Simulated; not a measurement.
# LiC: further runs on the relaxed cell, part 2 of 4

Aim: for LiC, relax it again with other functionals.

DFT PBE, scalar-relativistic, plane waves, PAW. Steps at another level of theory say so in their titles or inputs.

### 3 Variant: starting moments, spin_polarized true

input.yaml reads:

```yaml
crystal:
  lattice:
    - [-1.8143113561, 2.415191453, 2.6848474927]
    - [1.8143113561, -2.415191453, 2.6848474927]
    - [1.8143113561, 2.415191453, -2.6848474927]
  atoms:
    - { symbol: Li, position: [0.7380414737, 0.2380414737, 0.5], spin: 0.2 }
    - { symbol: Li, position: [0.2619585263, 0.7619585263, 0.5], spin: 0.2 }
    - { symbol: C, position: [0.1301989198, 0.0, 0.1301989198], spin: 0.2 }
    - { symbol: C, position: [0.8698010802, 0.0, 0.8698010802], spin: 0.2 }
basis:
  ecutwfc: 420
kpoints:
  mp_grid: { grid: [8, 8, 8] }
hamiltonian:
  xc: lda
scf:
  occupations: { method: gaussian, width: 0.02 }
output:
  forces: true
  eigenvalues: true
  stress: true
relax:
  adjacent_minimum: "off"
  f_tol: 0.005
  max_steps: 50
  cell: { stress_tol: 0.05 }
magnetization:
  spin_polarized: true
```

Run with:

```sh
$ dft run input.yaml --threads 1 --pin off --max-ram 2560MiB --backend cpu --events-out ev --progress --plain --runs-dir out
```

The log of the run:

```text
Warning: RAYON_NUM_THREADS=1 ignored (pool sized by the plan → 1); use --threads N
Engine: dft, x86_64-unknown-linux-gnu
Pseudopotentials: kind: paw
Pseudopotential: Li, paw, valence charge 3, recommended cutoff 420 eV (normal), Li.paw
Pseudopotential: C, paw, valence charge 4, recommended cutoff 420 eV (normal), C.paw
Functional definition: SPW92
  exchange = slater_x
  correlation = pw_c
Crystal: 4 atoms, lattice volume = 47.059 Å³
Basis set: ecut = 420 eV, 911 PW (Γ)
Bands: 12, of which v1, the nominal top of the filled ones, is band 7 counted from 1 (6 counted from 0)
Symmetry: 8 space group operations
Space group: Immm (ITA 71), of the structure as read, at distance tolerance 3.6e-5 Å
Magnetic group: BNS 71.533 (UNI 631), of the structure as read, at distance tolerance 3.6e-5 Å
k-points: 95 of 512
Non-local potential: Li, projectors of the file, l = 0: 3, l = 1: 2, l = 2: 1
Non-local potential: C, projectors of the file, l = 0: 2, l = 1: 2, l = 2: 1
PAW form: soft (Blöchl's): semilocal exchange-correlation on the pseudo side does not see the compensation charge
PAW frozen core: C, regenerated for the run's functional, and the local potential with it (the file was generated under x = pbe(κ = 0.804, μ = 0.2195149727645171), c = pbe(β = 0.06672455060314922))
PAW one-centre angular grid: Li, 110 points (default); XC on 64 Gauss nodes
PAW one-centre angular grid: C, 110 points (default); XC on 64 Gauss nodes
Initial density: superposition of atomic densities (chi_scale 0.1, normalization cell, long waves kept (reshape's long-wave potential 0.00 eV rms))
Starting moments: Σ|m| = 0.8 μB on 4 of 4 sites
Initial wavefunctions: pseudopotential atomic-orbital guess
Functional: x = slater, c = lda
SCF iter   1: F=—  HF=-890.094946 eV  |F-HF|=—  |Δ(HF+E_count)|=         —  Δρ=5.47e-2 (↑4.20e-2 ↓5.47e-2)  dr2=3.52e0  dr2_m=1.87e-1  M=0.000 μB ∫|m|=0.034 μB  β_m=0.30  ethr=3.10e-3  ⟨swp⟩=5.2  Hψ=12354  notcnv=0
preconditioner: auto → none  [insulator: Δε(μ)=3.980 eV  Ē_g=12.545 eV  σ=0.020 eV  W_gap=1.00  n_scr=12 (ndim 8)  ℏωp=17.1 eV  f_vac=0.000  D(μ)=0.00/eV (n_scr^D=0)  ε∞_Penn≈2.9]
SCF iter   2: F=—  HF=-889.154234 eV  |F-HF|=—  |Δ(HF+E_count)|=   9.41e-1  Δρ=3.12e-2 (↑2.36e-2 ↓3.12e-2)  dr2=6.95e-1  dr2_m=9.36e-2  M=0.000 μB ∫|m|=0.025 μB  β_m=0.30  ethr=3.10e-3  ⟨swp⟩=2.0  Hψ=5510  notcnv=0  defer=190
SCF iter   3: F=—  HF=-888.987818 eV  |F-HF|=—  |Δ(HF+E_count)|=   1.66e-1  Δρ=1.53e-2 (↑1.29e-2 ↓1.53e-2)  dr2=8.75e-2  dr2_m=4.66e-2  M=0.000 μB ∫|m|=0.019 μB  β_m=0.30  ethr=3.10e-3  ⟨swp⟩=2.0  Hψ=3802  notcnv=0  defer=190
SCF iter   4: F=—  HF=-888.981552 eV  |F-HF|=—  |Δ(HF+E_count)|=   6.27e-3  Δρ=7.69e-3 (↑7.08e-3 ↓7.69e-3)  dr2=1.62e-3  dr2_m=2.32e-2  M=0.000 μB ∫|m|=0.015 μB  β_m=0.30  ethr=6.25e-4  ⟨swp⟩=2.6  Hψ=4584  notcnv=0  defer=190
SCF iter   5: F=—  HF=-888.987710 eV  |F-HF|=—  |Δ(HF+E_count)|=   6.16e-3  Δρ=5.28e-3 (↑5.13e-3 ↓5.28e-3)  dr2=3.52e-4  dr2_m=1.16e-2  M=0.000 μB ∫|m|=0.011 μB  β_m=0.30  ethr=1.15e-5  ⟨swp⟩=2.5  Hψ=4023  notcnv=0  defer=190
SCF iter   6: F=—  HF=-888.990929 eV  |F-HF|=—  |Δ(HF+E_count)|=   3.22e-3  Δρ=3.69e-3 (↑3.64e-3 ↓3.69e-3)  dr2=8.67e-6  dr2_m=5.79e-3  M=0.000 μB ∫|m|=0.008 μB  β_m=0.30  ethr=2.52e-6  ⟨swp⟩=2.2  Hψ=3365  notcnv=0  defer=190
Mixer restart at iter 6: flushing history
spin-set hold released at iteration 6 (site moments contracting): the magnetisation degrees of freedom join the quasi-Newton model from the next iteration; the mixer history was flushed
SCF iter   7: F=—  HF=-888.992492 eV  |F-HF|=—  |Δ(HF+E_count)|=   1.56e-3  Δρ=2.60e-3 (↑2.58e-3 ↓2.60e-3)  dr2=1.70e-6  dr2_m=2.90e-3  M=0.000 μB ∫|m|=0.006 μB  β_m=0.65  ethr=6.19e-8  ⟨swp⟩=2.0  Hψ=3436  notcnv=0  defer=188
SCF iter   8: F=—  HF=-888.994086 eV  |F-HF|=—  |Δ(HF+E_count)|=   1.59e-3  Δρ=7.30e-5 (↑2.84e-5 ↓7.30e-5)  dr2=3.24e-6  dr2_m=8.24e-7  M=0.000 μB ∫|m|=0.001 μB  β_m=0.63  ethr=1.21e-8  ⟨swp⟩=3.2  Hψ=4435  notcnv=0  defer=188
SCF iter   9: F=—  HF=-888.994086 eV  |F-HF|=—  |Δ(HF+E_count)|=   5.75e-7  Δρ=3.62e-5 (↑3.62e-5 ↓1.38e-5)  dr2=6.92e-7  dr2_m=2.15e-7  M=0.000 μB ∫|m|=0.000 μB  β_m=0.61  ethr=1.21e-8  ⟨swp⟩=2.0  Hψ=3040  notcnv=0  defer=188
SCF iter  10: F=—  HF=-888.994087 eV  |F-HF|=—  |Δ(HF+E_count)|=   6.86e-8  Δρ=1.27e-5 (↑1.27e-5 ↓1.16e-5)  dr2=1.13e-9  dr2_m=6.36e-8  M=0.000 μB ∫|m|=0.000 μB  β_m=0.77  ethr=7.14e-10  ⟨swp⟩=7.8  Hψ=10892  notcnv=0
SCF iter  11: F=—  HF=-888.994087 eV  |F-HF|=—  |Δ(HF+E_count)|=   9.53e-8  Δρ=5.00e-6 (↑5.00e-6 ↓4.42e-6)  dr2=3.09e-10  dr2_m=9.54e-9  M=0.000 μB ∫|m|=0.000 μB  β_m=0.88  ethr=8.05e-12  ⟨swp⟩=3.8  Hψ=5741  notcnv=0
SCF iter  12: F=—  HF=-888.994087 eV  |F-HF|=—  |Δ(HF+E_count)|=   1.67e-8  Δρ=9.54e-7 (↑9.54e-7 ↓8.54e-7)  dr2=1.35e-11  dr2_m=3.52e-10  M=0.000 μB ∫|m|=0.000 μB  β_m=0.87  ethr=2.21e-12  ⟨swp⟩=3.1  Hψ=5168  notcnv=0
SCF iter  13: F=-888.994087 eV  HF=-888.994087 eV  |F-HF|=4.32e-12  |Δ(HF+E_count)|=  6.29e-10  Δρ=9.32e-8 (↑9.32e-8 ↓7.66e-8)  dr2=2.00e-13  dr2_m=3.08e-12  M=0.000 μB ∫|m|=0.000 μB  ethr=1.00e-12  ⟨swp⟩=2.1  Hψ=4387  notcnv=0
WARN: the starting moments were not kept: the SCF closed with an absolute magnetisation of 1.5e-6 μB, where they sum to 0.8 μB in size (4 sites). That is at most 0.1 of that sum. Measured as dr2_m measures the in/out step, that magnetisation stands 4.0e-13 eV from none, at or under the dr2_threshold of 1.0e-7 eV: it is no larger than a step whose dr2_m would equal this threshold. The system may hold no moment; this SCF shows only that its start led to no more than that. To try another start: raise the starting moments (crystal.atoms[].spin, magnetization.per_species, magnetization.initial_magnetization, or on a non-collinear deck that types none of these the spinor_matrix: blocks that start its atoms; where the total moment is fixed, keep their sum and leave initial_magnetization as it is; typed ones take the place of any that the run laid by itself, positive ones on a crystal's lanthanoids without a Hubbard term where scf.initial_density.shell_occupations: [] is typed) or, if the notice of its spin-set hold's release reads "site moments contracting" or "site moments show no strong build", lengthen the hold (scf.mixing.spin_hold: { on: { confirm: 4 } }). Each may lead to a state that holds a moment. A second SCF, from the converged charge density, with the starting moments and any scf.initial_density.shell_occupations laid on it anew, would have followed, and was not run: the deck does not ask for one (magnetization.retry_lost_moments is false, the default). To let it run, set magnetization.retry_lost_moments: true and run the deck again, where that key's refused combinations let it; where memory then withholds it, that run's warning says so.
SCF 1 converged in 13 iterations: F = -888.994087 eV  dr2 = 2.00e-13
relax step   1: F+E_penalty+E_count = -888.99408662 eV  Δ(F+E_penalty+E_count) = +0.000e0 eV  max|allowed force component| = 4.666e-1 eV/Å  Δτ_max = 0.0000 Å  P = -4.098 GPa  Ω = 47.059 Å³  (13 SCF iters, dr2 threshold 1.00e-7 eV, accepted)
Crystal: 4 atoms, lattice volume = 44.892 Å³
Basis set: ecut = 420 eV, 879 PW (Γ)
Initial density: handed on by an earlier stage of this run
Starting moments: Σ|m| = 0.8 μB on 4 of 4 sites; this step starts from the density that it was given
Initial wavefunctions: those handed on with the density
iter 1 solved again at ethr=1.04e-4 eV; its pass at ethr=3.10e-3 eV (dr2=1.45e-2 eV) is discarded
SCF iter   1: F=—  HF=-889.039073 eV  |F-HF|=—  |Δ(HF+E_count)|=         —  Δρ=2.73e-3 (↑2.51e-3 ↓2.73e-3)  dr2=1.45e-2  dr2_m=2.13e-4  M=0.000 μB ∫|m|=0.001 μB  β_m=0.30  ethr=1.04e-4  ⟨swp⟩=1.0  Hψ=15302  notcnv=0
preconditioner: auto → none  [insulator: Δε(μ)=3.181 eV  Ē_g=11.947 eV  σ=0.020 eV  W_gap=1.00  n_scr=12 (ndim 8)  ℏωp=17.5 eV  f_vac=0.001  D(μ)=0.00/eV (n_scr^D=0)  ε∞_Penn≈3.2]
SCF iter   2: F=—  HF=-889.034786 eV  |F-HF|=—  |Δ(HF+E_count)|=   4.29e-3  Δρ=1.25e-3 (↑1.11e-3 ↓1.25e-3)  dr2=2.06e-3  dr2_m=1.04e-4  M=0.000 μB ∫|m|=0.001 μB  β_m=0.39  ethr=1.03e-4  ⟨swp⟩=2.6  Hψ=3937  notcnv=0
SCF iter   3: F=—  HF=-889.034220 eV  |F-HF|=—  |Δ(HF+E_count)|=   5.66e-4  Δρ=4.42e-4 (↑3.99e-4 ↓4.42e-4)  dr2=1.51e-4  dr2_m=2.32e-5  M=0.000 μB ∫|m|=0.001 μB  β_m=0.59  ethr=1.47e-5  ⟨swp⟩=2.1  Hψ=3603  notcnv=0
SCF iter   4: F=—  HF=-889.034216 eV  |F-HF|=—  |Δ(HF+E_count)|=   3.59e-6  Δρ=3.42e-5 (↑2.86e-5 ↓3.42e-5)  dr2=5.43e-7  dr2_m=1.78e-7  M=0.000 μB ∫|m|=0.000 μB  β_m=0.73  ethr=1.08e-6  ⟨swp⟩=2.6  Hψ=3491  notcnv=0
iter 5 did not close the SCF: its close was put off for a magnetic moment that had not settled (scf_convergence_deferred on its scf_iter line)
SCF iter   5: F=-889.034217 eV  HF=-889.034217 eV  |F-HF|=8.94e-9  |Δ(HF+E_count)|=   3.12e-7  Δρ=6.77e-6 (↑5.39e-6 ↓6.77e-6)  dr2=2.25e-8  dr2_m=6.97e-9  M=0.000 μB ∫|m|=0.000 μB  β_m=0.77  ethr=2.86e-9  ⟨swp⟩=5.0  Hψ=9882  notcnv=0
iter 6 did not close the SCF: its close was put off for a magnetic moment that had not settled (scf_convergence_deferred on its scf_iter line)
SCF iter   6: F=-889.034217 eV  HF=-889.034217 eV  |F-HF|=6.33e-11  |Δ(HF+E_count)|=   1.40e-8  Δρ=1.11e-6 (↑9.71e-7 ↓1.11e-6)  dr2=4.22e-10  dr2_m=3.38e-10  M=0.000 μB ∫|m|=0.000 μB  β_m=0.76  ethr=1.60e-10  ⟨swp⟩=1.7  Hψ=6416  notcnv=0
SCF iter   7: F=-889.034217 eV  HF=-889.034217 eV  |F-HF|=3.85e-11  |Δ(HF+E_count)|=  1.87e-10  Δρ=3.97e-7 (↑3.97e-7 ↓3.25e-7)  dr2=6.46e-12  dr2_m=5.22e-11  M=0.000 μB ∫|m|=0.000 μB  ethr=3.02e-12  ⟨swp⟩=1.0  Hψ=6080  notcnv=0
the starting moments were not kept: the SCF closed with an absolute magnetisation of 4.5e-6 μB, where they sum to 0.8 μB in size (4 sites). That is at most 0.1 of that sum. Measured as dr2_m measures the in/out step, that magnetisation stands 3.7e-12 eV from none, at or under the dr2_threshold of 4.0e-7 eV: it is no larger than a step whose dr2_m would equal this threshold.
SCF 2 converged in 7 iterations: F = -889.034217 eV  dr2 = 6.46e-12
relax step   2: F+E_penalty+E_count = -889.03421669 eV  Δ(F+E_penalty+E_count) = -4.013e-2 eV  max|allowed force component| = 9.669e-2 eV/Å  Δτ_max = 0.0042 Å  P = -1.752 GPa  Ω = 44.892 Å³  energy of the carried Pulay correction = +3.787e-3 eV  (7 SCF iters, dr2 threshold 4.00e-7 eV, accepted)
Crystal: 4 atoms, lattice volume = 43.061 Å³
Basis set: ecut = 420 eV, 847 PW (Γ)
iter 1 solved again at ethr=6.78e-5 eV; its pass at ethr=3.10e-3 eV (dr2=9.49e-3 eV) is discarded
SCF iter   1: F=—  HF=-889.049290 eV  |F-HF|=—  |Δ(HF+E_count)|=         —  Δρ=2.24e-3 (↑2.05e-3 ↓2.24e-3)  dr2=9.41e-3  dr2_m=1.86e-4  M=0.000 μB ∫|m|=0.001 μB  β_m=0.30  ethr=6.78e-5  ⟨swp⟩=1.0  Hψ=15465  notcnv=0
preconditioner: auto → none  [insulator: Δε(μ)=3.100 eV  Ē_g=12.148 eV  σ=0.020 eV  W_gap=1.00  n_scr=12 (ndim 8)  ℏωp=17.9 eV  f_vac=0.000  D(μ)=0.00/eV (n_scr^D=0)  ε∞_Penn≈3.2]
SCF iter   2: F=—  HF=-889.046545 eV  |F-HF|=—  |Δ(HF+E_count)|=   2.75e-3  Δρ=1.03e-3 (↑9.06e-4 ↓1.03e-3)  dr2=1.30e-3  dr2_m=9.14e-5  M=0.000 μB ∫|m|=0.001 μB  β_m=0.39  ethr=6.72e-5  ⟨swp⟩=2.6  Hψ=3919  notcnv=0
SCF iter   3: F=—  HF=-889.046239 eV  |F-HF|=—  |Δ(HF+E_count)|=   3.06e-4  Δρ=3.83e-4 (↑3.40e-4 ↓3.83e-4)  dr2=8.70e-5  dr2_m=2.06e-5  M=0.000 μB ∫|m|=0.001 μB  β_m=0.61  ethr=9.32e-6  ⟨swp⟩=2.1  Hψ=3384  notcnv=0
SCF iter   4: F=—  HF=-889.046255 eV  |F-HF|=—  |Δ(HF+E_count)|=   1.58e-5  Δρ=2.98e-5 (↑2.17e-5 ↓2.98e-5)  dr2=3.58e-7  dr2_m=1.04e-7  M=0.000 μB ∫|m|=0.000 μB  β_m=0.72  ethr=2.86e-9  ⟨swp⟩=4.7  Hψ=12280  notcnv=0
iter 5 did not close the SCF: its close was put off for a magnetic moment that had not settled (scf_convergence_deferred on its scf_iter line)
SCF iter   5: F=-889.046255 eV  HF=-889.046255 eV  |F-HF|=7.73e-9  |Δ(HF+E_count)|=   1.12e-7  Δρ=5.45e-6 (↑5.41e-6 ↓5.45e-6)  dr2=1.12e-8  dr2_m=6.68e-9  M=0.000 μB ∫|m|=0.000 μB  β_m=0.75  ethr=2.56e-9  ⟨swp⟩=2.2  Hψ=7435  notcnv=0
iter 6 did not close the SCF: its close was put off for a magnetic moment that had not settled (scf_convergence_deferred on its scf_iter line)
SCF iter   6: F=-889.046255 eV  HF=-889.046255 eV  |F-HF|=3.22e-10  |Δ(HF+E_count)|=   9.94e-9  Δρ=1.19e-6 (↑1.12e-6 ↓1.19e-6)  dr2=2.22e-10  dr2_m=4.56e-10  M=0.000 μB ∫|m|=0.000 μB  β_m=0.78  ethr=8.01e-11  ⟨swp⟩=1.5  Hψ=6413  notcnv=0
SCF iter   7: F=-889.046255 eV  HF=-889.046255 eV  |F-HF|=3.10e-11  |Δ(HF+E_count)|=  4.19e-10  Δρ=3.56e-7 (↑3.56e-7 ↓3.08e-7)  dr2=3.57e-12  dr2_m=4.26e-11  M=0.000 μB ∫|m|=0.000 μB  ethr=1.59e-12  ⟨swp⟩=1.0  Hψ=6576  notcnv=0
the starting moments were not kept: the SCF closed with an absolute magnetisation of 3.9e-6 μB, where they sum to 0.8 μB in size (4 sites). That is at most 0.1 of that sum. Measured as dr2_m measures the in/out step, that magnetisation stands 2.9e-12 eV from none, at or under the dr2_threshold of 4.0e-7 eV: it is no larger than a step whose dr2_m would equal this threshold.
SCF 3 converged in 7 iterations: F = -889.046255 eV  dr2 = 3.57e-12
relax step   3: F+E_penalty+E_count = -889.04625474 eV  Δ(F+E_penalty+E_count) = -1.204e-2 eV  max|allowed force component| = 7.049e-3 eV/Å  Δτ_max = 0.0036 Å  P = +0.199 GPa  Ω = 43.061 Å³  energy of the carried Pulay correction = +7.129e-3 eV  (7 SCF iters, dr2 threshold 4.00e-7 eV, accepted)
[... 13 lines left out ...]
relax step   4: F+E_penalty+E_count = -889.04602094 eV  Δ(F+E_penalty+E_count) = +2.338e-4 eV  max|allowed force component| = 1.481e-3 eV/Å  Δτ_max = 0.0012 Å  P = -0.008 GPa  Ω = 43.269 Å³  energy of the carried Pulay correction = +6.742e-3 eV  (6 SCF iters, dr2 threshold 1.71e-7 eV, accepted)
[... 10 lines left out ...]
relax step   5: F+E_penalty+E_count = -889.04132799 eV  Δ(F+E_penalty+E_count) = +4.693e-3 eV  max|allowed force component| = 3.555e-3 eV/Å  Δτ_max = 0.0000 Å  P = -0.167 GPa  Ω = 43.269 Å³  stress off target by 1.92e-1 GPa  SCF on the basis re-selected at this cell (its energy is not comparable with the rows above)  (5 SCF iters)
[... 14 lines left out ...]
relax step   6: F+E_penalty+E_count = -889.04172374 eV  Δ(F+E_penalty+E_count) = -3.957e-4 eV  max|allowed force component| = 2.957e-3 eV/Å  Δτ_max = 0.0004 Å  P = +0.003 GPa  Ω = 43.105 Å³  energy of the carried Pulay correction = +3.044e-4 eV  (6 SCF iters, dr2 threshold 9.19e-8 eV, accepted)
iter 1 solved again at ethr=1.06e-7 eV; its pass at ethr=3.10e-3 eV (dr2=1.49e-5 eV) is discarded
SCF iter   1: F=—  HF=-889.041454 eV  |F-HF|=—  |Δ(HF+E_count)|=         —  Δρ=7.30e-6 (↑7.26e-6 ↓7.30e-6)  dr2=1.53e-8  dr2_m=2.82e-12  M=0.000 μB ∫|m|=0.000 μB  β_m=0.30  ethr=1.06e-7  ⟨swp⟩=3.7  Hψ=18538  notcnv=0
preconditioner: auto → none  [insulator: Δε(μ)=3.060 eV  Ē_g=12.098 eV  σ=0.020 eV  W_gap=1.00  n_scr=12 (ndim 8)  ℏωp=17.9 eV  f_vac=0.004  D(μ)=0.00/eV (n_scr^D=0)  ε∞_Penn≈3.2]
SCF iter   2: F=—  HF=-889.041454 eV  |F-HF|=—  |Δ(HF+E_count)|=   2.31e-9  Δρ=4.94e-6 (↑4.92e-6 ↓4.94e-6)  dr2=5.36e-9  dr2_m=1.70e-12  M=0.000 μB ∫|m|=0.000 μB  β_m=0.48  ethr=1.09e-10  ⟨swp⟩=2.0  Hψ=3054  notcnv=0
SCF iter   3: F=—  HF=-889.041454 eV  |F-HF|=—  |Δ(HF+E_count)|=   4.61e-9  Δρ=1.44e-6 (↑1.43e-6 ↓1.44e-6)  dr2=4.96e-10  dr2_m=2.77e-13  M=0.000 μB ∫|m|=0.000 μB  β_m=0.52  ethr=3.83e-11  ⟨swp⟩=1.0  Hψ=2286  notcnv=0
SCF iter   4: F=-889.041454 eV  HF=-889.041454 eV  |F-HF|=2.27e-13  |Δ(HF+E_count)|=  4.55e-10  Δρ=9.11e-8 (↑9.11e-8 ↓8.74e-8)  dr2=4.58e-12  dr2_m=2.23e-14  M=0.000 μB ∫|m|=0.000 μB  ethr=1.00e-12  ⟨swp⟩=3.0  Hψ=8213  notcnv=0
the starting moments were not kept: the SCF closed with an absolute magnetisation of 9.9e-8 μB, where they sum to 0.8 μB in size (4 sites). That is at most 0.1 of that sum. Measured as dr2_m measures the in/out step, that magnetisation stands 1.8e-15 eV from none, at or under the dr2_threshold of 4.0e-11 eV: it is no larger than a step whose dr2_m would equal this threshold.
SCF 7 converged in 4 iterations: F = -889.041454 eV  dr2 = 4.58e-12
relax step   7: F+E_penalty+E_count = -889.04145443 eV  Δ(F+E_penalty+E_count) = +2.693e-4 eV  max|allowed force component| = 2.783e-3 eV/Å  Δτ_max = 0.0000 Å  P = -0.003 GPa  Ω = 43.105 Å³  stress off target by 5.61e-3 GPa  SCF on the basis re-selected at this cell (its energy is not comparable with the rows above)  (4 SCF iters)
basis re-selected at this cell: Δ(F+E_penalty+E_count) = +2.693e-4 eV, ΔP = -0.006 GPa vs the last step (what re-selecting the basis moved, of the pressure what is left beyond the Pulay correction that the steps carried, after the strain that the cell walked since its last selection, with what the two solves' SCF thresholds leave and, on support functions, any second-order correction that the steps lacked; it is no measure of the basis error at this ecutwfc). This SCF's stress stands 5.61e-3 GPa from its target on what of the cell is left free (relax.cell.stress_tol is 5.00e-2 GPa) and its largest allowed force component is 2.78e-3 eV/Å (relax.f_tol is 5.00e-3 eV/Å): within both
SCF converged after 4 iterations
Magnetization: 0.0000 μB (7.0000 up, 7.0000 down)
Absolute magnetization: 0.0000 μB (∫|ρ↑−ρ↓|, with the PAW one-centre terms)
Spin contamination: 0.0000 ħ² per cell (⟨S²⟩ above its minimum at these occupations)
Per-site moments (μB) at R_I (Å): [(5.151876786711504e-9, 0.8833291648867305), (5.151876750401965e-9, 0.8833291648867305), (-1.3268821255285904e-8, 0.5151229937204252), (-1.3268821267629765e-8, 0.5151229937204252)]
Free energy (F): -889.041454 eV
Harris-Foulkes:  -889.041454 eV  (|F-HF|=2.27e-13)
Internal energy: -889.041454 eV  (E = F + TS)
E sigma→0 (E₀):  -889.041454 eV
Fermi energy:    2.851177 eV
--- Per-component energies (eV) ---
  E_band       = -186.885595
  E_kinetic    = 219.605188
  E_local      = -512.139598  (includes V_loc(G=0)·N_el)
  E_nonlocal   = -7.203070
  E_hartree    = 147.462368
  E_xc         = -115.591774
  E_vxc        = -144.885472  (∫ρ·V_xc dr)
  E_paw        = -219.981051  (= ΣΔE_a)
  E_vpaw       = -37.187420  (= ΣTr[D̂ρ^β])
  E_aug_tail   = 0.000028  (compensation charges beyond the density's cutoff)
  E_ewald      = -401.319210
  E_core_change = 0.125665  (= ΣΔE_core)
  E_smearing   = -0.000000  (= −TS)
  E_closure    = -0.000000  (closes the sum)
  Σ components = -889.041454   (vs F -889.041454, Δ=0.00e0)
--- Forces (eV/Å), atoms counted from 1 ---
  atom   1  Li     0.00000000     0.00000000     0.00100137
  atom   2  Li     0.00000000     0.00000000    -0.00100137
  atom   3  C      0.00000000    -0.00278325     0.00000000
  atom   4  C      0.00000000     0.00278325     0.00000000
  max |Σ_I F_I| component: 0.00e0 eV/Å
--- Stress (GPa, compression-positive) ---
       -0.005385       0.000000       0.000000
        0.000000       0.001475       0.000000
        0.000000       0.000000      -0.005615
  P = ⅓ Tr σ = -0.0032 GPa (-0.032 kbar)
--- Band table (eV; the first three rows and the last of 190) ---
  k-point 0 ↑: bands = ["-40.6171", "-40.5469", "-10.8613", "-0.6636", "-0.6215", "0.9496", "1.0759", "4.3810", "7.8585", "9.4180", "11.3903", "11.8749"]
  k-point 1 ↑: bands = ["-40.6149", "-40.5483", "-10.8083", "-1.2520", "-0.0447", "0.7094", "0.8526", "4.7628", "7.2855", "9.7344", "11.0469", "11.9312"]
  k-point 2 ↑: bands = ["-40.6094", "-40.5517", "-10.6751", "-1.6858", "-0.1273", "0.2443", "0.8418", "5.6226", "6.0408", "10.2818", "11.3677", "12.2027"]
  k-point 94 ↓: bands = ["-40.5907", "-40.5695", "-10.4779", "-2.7662", "-0.9522", "0.0985", "0.3827", "8.6093", "9.2228", "9.2277", "11.1725", "13.8235"]
--- Relaxed structure (5 steps of the walk, 5 accepted, 2 SCFs on fresh bases) ---
  F+E_penalty+E_count = -889.04145443 eV   max|allowed force component| = 2.783e-3 eV/Å   (the final SCF, on the basis selected at the relaxed cell)
  cell:  # Å, volume = 43.1047 Å³
    - [-1.7510344501970145, 2.3704635736283057, 2.5961938280381105]
    - [1.7510344501970145, -2.3704635736283057, 2.5961938280381105]
    - [1.7510344501970145, 2.3704635736283057, -2.5961938280381105]
  atoms:
    - { symbol: Li, position: [0.7387523888561123, 0.23875238885611239, 0.49999999999999994] }
    - { symbol: Li, position: [0.26124761114388756, 0.7612476111438876, 0.49999999999999994] }
    - { symbol: C, position: [0.1317024050667432, -1.0095565720519407e-20, 0.1317024050667432] }
    - { symbol: C, position: [0.8682975949332569, -1.0095565720554509e-20, 0.8682975949332569] }
```

It took 1.9 min on 1 thread of Intel Xeon at 2.50GHz (Skylake/Cascade Lake), shared host; peak memory 0.41 GiB.

| run | ending | energy change | pressure (GPa) | gap (eV) | force (eV/Å) | cycles | time |
| --- | --- | --- | --- | --- | --- | --- | --- |
| step 2 | converged | 0 | 0.0 | 3.06 | 0.00 | - | 53 s |
| variant | converged | 0.0 meV/atom | 0.0 | 3.06 | 0.00 | - | 1.9 min |

With the changed spin polarisation the energy stays within 0.5 meV/atom: no moment survives, so both runs end on the same non-magnetic state.

(Part 2 of 4 ends here.)
